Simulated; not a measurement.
## SiRu: the effect of functional

The system is SiRu.

```
Ru Si
1.0
     2.87671    0.00000    0.00000
     0.00000    2.87671    0.00000
     0.00000    0.00000    2.87671
Ru Si
1 1
Direct
  0.00000 0.00000 0.00000
  0.50000 0.50000 0.50000
```

The cell comes from a database or a generator and needn't be the stable form of this composition.

The cell isn't the ideal one: volume scaled by 0.96.

Alike in all runs:

| Property | Result |
| --- | --- |
| Program | unnamed code |
| Task | single point |
| Potentials or basis | all-electron LAPW, scalar-relativistic |
| Cutoff | 258 eV (chosen from the basis error) |
| Basis error allowed | 0.001 eV/atom |
| k mesh | 9 × 9 × 9 |
| Occupations | fermi-dirac, width 0.05 eV |
| Spin | no spin polarisation |

```tsv
functional	pressure (GPa)
LDA	5.7
PBEsol	10.7
r2SCAN	?
```

Task: What does the run with functional r2SCAN give?

Result: Pressure 12.0 GPa.

Runs at the PBE level aren't shown here.

Time and hardware: 3 timed runs behind this (inputs of 2 atoms) needed 15 to 21 s of wall time each, on one thread of Intel Xeon at 2.5 GHz (Skylake/Cascade Lake). The hosts were shared with other jobs. The program was a development build.
